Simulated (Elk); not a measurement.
**Bands of ZrCu**

```
Zr Cu
1.0
     3.25266    0.00000    0.00000
     0.00000    3.25266    0.00000
     0.00000    0.00000    3.25266
Zr Cu
1 1
Direct
  0.50000 0.50000 0.50000
  0.00000 0.00000 0.00000
```

Atoms are numbered in the order listed.

The cell is the one relaxed in the Materials Project (mp-2210), not relaxed further here; entries there can be hypothetical.

Spin polarisation is left out, and whether a magnetic state lies lower isn't shown here.

Level of theory: DFT, PBE, all-electron APW+lo, Dirac cores, scalar-relativistic bands with second-variational spin-orbit coupling (Elk 11.2.3 with local patches).

Numerical set-up: a Γ-centred 9×9×9 k mesh, Fermi–Dirac smearing of 0.0816 eV, R·Kmax = 8 on the mean sphere radius, lmax = 10, no spin polarisation; no run of a second program bears this one out, and levels, gaps and moments can depend on Elk's basis and start; second-variational spin–orbit splittings of p shells run somewhat low.

Points in fractions of the reciprocal vectors of this cell: Γ (0, 0, 0), X (0, 0.5, 0), M (0.5, 0.5, 0), R (0.5, 0.5, 0.5). The path joins them by straight lines in the order Γ–X–M–Γ–R–X–R–M; legs that retrace an earlier one aren't tabulated. Energies are in eV from the Fermi level.

Task: Metal or insulator at this level of theory?

Result: No gap opens: metallic or semimetallic.

Task: Tabulate bands 27 to 33, counted from the lowest band of the run, along the path.

Result: 
```json
{"k (1/Å)": "0.00", "point": "Γ", "band 27": "-0.10", "band 28": "-0.10", "band 29": "-0.10", "band 30": "-0.10", "band 31": "3.95", "band 32": "3.95", "band 33": "3.95"}
{"k (1/Å)": "0.32", "point": "", "band 27": "-0.21", "band 28": "-0.21", "band 29": "-0.05", "band 30": "-0.05", "band 31": "2.80", "band 32": "2.80", "band 33": "2.88"}
{"k (1/Å)": "0.64", "point": "", "band 27": "-0.78", "band 28": "-0.78", "band 29": "-0.47", "band 30": "-0.47", "band 31": "1.49", "band 32": "1.49", "band 33": "1.57"}
{"k (1/Å)": "0.97", "point": "X", "band 27": "-1.95", "band 28": "-1.95", "band 29": "-0.64", "band 30": "-0.64", "band 31": "1.01", "band 32": "1.01", "band 33": "1.07"}
{"k (1/Å)": "1.21", "point": "", "band 27": "-2.04", "band 28": "-2.04", "band 29": "-0.35", "band 30": "-0.35", "band 31": "1.06", "band 32": "1.06", "band 33": "1.29"}
{"k (1/Å)": "1.45", "point": "", "band 27": "-1.85", "band 28": "-1.85", "band 29": "0.36", "band 30": "0.36", "band 31": "1.00", "band 32": "1.00", "band 33": "1.87"}
{"k (1/Å)": "1.69", "point": "", "band 27": "-0.60", "band 28": "-0.60", "band 29": "0.76", "band 30": "0.76", "band 31": "0.92", "band 32": "0.92", "band 33": "2.51"}
{"k (1/Å)": "1.93", "point": "M", "band 27": "0.48", "band 28": "0.48", "band 29": "0.53", "band 30": "0.53", "band 31": "0.66", "band 32": "0.66", "band 33": "2.78"}
{"k (1/Å)": "2.27", "point": "", "band 27": "-0.68", "band 28": "-0.68", "band 29": "0.50", "band 30": "0.50", "band 31": "1.05", "band 32": "1.05", "band 33": "2.40"}
{"k (1/Å)": "2.61", "point": "", "band 27": "-0.41", "band 28": "-0.41", "band 29": "0.23", "band 30": "0.23", "band 31": "0.87", "band 32": "0.87", "band 33": "2.13"}
{"k (1/Å)": "2.96", "point": "", "band 27": "-0.14", "band 28": "-0.14", "band 29": "-0.02", "band 30": "-0.02", "band 31": "2.47", "band 32": "2.47", "band 33": "2.93"}
{"k (1/Å)": "3.30", "point": "Γ", "band 27": "-0.10", "band 28": "-0.10", "band 29": "-0.10", "band 30": "-0.10", "band 31": "3.95", "band 32": "3.95", "band 33": "3.95"}
{"k (1/Å)": "3.63", "point": "", "band 27": "-0.07", "band 28": "-0.07", "band 29": "-0.06", "band 30": "-0.06", "band 31": "2.53", "band 32": "2.53", "band 33": "3.26"}
{"k (1/Å)": "3.97", "point": "", "band 27": "0.12", "band 28": "0.12", "band 29": "0.13", "band 30": "0.13", "band 31": "1.39", "band 32": "1.39", "band 33": "1.97"}
{"k (1/Å)": "4.30", "point": "", "band 27": "-0.53", "band 28": "-0.53", "band 29": "-0.50", "band 30": "-0.50", "band 31": "2.16", "band 32": "2.16", "band 33": "2.23"}
{"k (1/Å)": "4.64", "point": "", "band 27": "-1.70", "band 28": "-1.70", "band 29": "-1.67", "band 30": "-1.67", "band 31": "3.84", "band 32": "3.84", "band 33": "3.92"}
{"k (1/Å)": "4.97", "point": "R", "band 27": "-2.43", "band 28": "-2.43", "band 29": "-2.43", "band 30": "-2.43", "band 31": "2.60", "band 32": "2.60", "band 33": "5.37"}
{"k (1/Å)": "5.24", "point": "", "band 27": "-2.07", "band 28": "-2.07", "band 29": "-1.82", "band 30": "-1.82", "band 31": "3.56", "band 32": "3.56", "band 33": "3.93"}
{"k (1/Å)": "5.52", "point": "", "band 27": "-1.58", "band 28": "-1.58", "band 29": "-0.97", "band 30": "-0.97", "band 31": "2.18", "band 32": "2.18", "band 33": "2.94"}
{"k (1/Å)": "5.79", "point": "", "band 27": "-1.95", "band 28": "-1.95", "band 29": "-0.05", "band 30": "-0.05", "band 31": "0.74", "band 32": "0.74", "band 33": "2.83"}
{"k (1/Å)": "6.06", "point": "", "band 27": "-2.05", "band 28": "-2.05", "band 29": "-0.26", "band 30": "-0.26", "band 31": "0.72", "band 32": "0.72", "band 33": "1.68"}
{"k (1/Å)": "6.34", "point": "X", "band 27": "-1.95", "band 28": "-1.95", "band 29": "-0.64", "band 30": "-0.64", "band 31": "1.01", "band 32": "1.01", "band 33": "1.07"}
{"k (1/Å)": "7.70", "point": "R", "band 27": "-2.43", "band 28": "-2.43", "band 29": "-2.43", "band 30": "-2.43", "band 31": "2.60", "band 32": "2.60", "band 33": "5.37"}
{"k (1/Å)": "8.02", "point": "", "band 27": "-1.88", "band 28": "-1.88", "band 29": "-1.87", "band 30": "-1.87", "band 31": "3.13", "band 32": "3.13", "band 33": "3.88"}
{"k (1/Å)": "8.35", "point": "", "band 27": "-0.59", "band 28": "-0.59", "band 29": "-0.53", "band 30": "-0.53", "band 31": "1.13", "band 32": "1.13", "band 33": "4.12"}
{"k (1/Å)": "8.67", "point": "M", "band 27": "0.48", "band 28": "0.48", "band 29": "0.53", "band 30": "0.53", "band 31": "0.66", "band 32": "0.66", "band 33": "2.78"}
```

Timing: the Elk run behind this (2 atoms in its input) needed 2.6 min of wall time on one thread of Arm Neoverse N1. The command was `OMP_NUM_THREADS=1 elk`. The host was shared, so the time is rough.
